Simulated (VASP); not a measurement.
Input of a VASP 6.6.1 run:

File INCAR:

```
  PREC = Accurate
  ENCUT = 520
  EDIFF = 1E-6
  ISMEAR = 0
  SIGMA = 0.5
  LREAL = False
  LASPH = True
  NELM = 80
  ALGO = Fast
  ISIF = 2
  LWAVE = False
  LCHARG = False
  GGA = PS
  NBANDS = 43
```

File KPOINTS:

```
Automatic mesh
0
Gamma
  6 6 6
```

POSCAR

```
LiTaO3
1.0
    2.5700900000      1.4838400000      4.5907200000
   -2.5700900000      1.4838400000      4.5907200000
    0.0000000000     -2.9676800000      4.5907200000
Li Ta O
2 2 6
Direct
    0.7173400000      0.7173400000      0.7173400000
    0.2173400000      0.2173400000      0.2173400000
    0.0006800000      0.0006800000      0.0006800000
    0.5006800000      0.5006800000      0.5006800000
    0.2743400000      0.6338600000      0.8826800000
    0.6338600000      0.8826800000      0.2743400000
    0.8826800000      0.2743400000      0.6338600000
    0.3826800000      0.1338600000      0.7743400000
    0.7743400000      0.3826800000      0.1338600000
    0.1338600000      0.7743400000      0.3826800000
```

Potentials or basis: VASP PAW PBE potentials, release 64 (Li_sv, Ta_pv, O).

Launch:

```bash
$ cat potpaw_PBE.64/Li_sv/POTCAR potpaw_PBE.64/Ta_pv/POTCAR potpaw_PBE.64/O/POTCAR > POTCAR
$ mpirun -np 1 vasp_std > vasp.out
```

**Question.** Estimate the band gap on the k mesh.

**Answer.** 3.71 eV, indirect (least direct gap 3.73 eV).

Forces on the atoms (eV/Å):
```
Li   0.000  0.000 -0.003
Li   0.000  0.000 -0.003
Ta   0.000  0.000  0.000
Ta   0.000  0.000  0.000
O   -0.002 -0.001  0.001
O    0.000  0.002  0.001
O    0.002 -0.001  0.001
O    0.000  0.002  0.001
O   -0.002 -0.001  0.001
O    0.002 -0.001  0.001
```

Caveat: the PAW data sets were made with another functional, which shifts forces and pressure a little; spin-orbit coupling is left out, which moves the levels of the heavy elements. A k mesh can miss the band edges.

Time and hardware: the PBEsol single point behind this (10 atoms in its input) took 3.7 min of wall time on one MPI rank of Intel Xeon 6975P-C (Granite Rapids). The host was shared, so the time is rough.
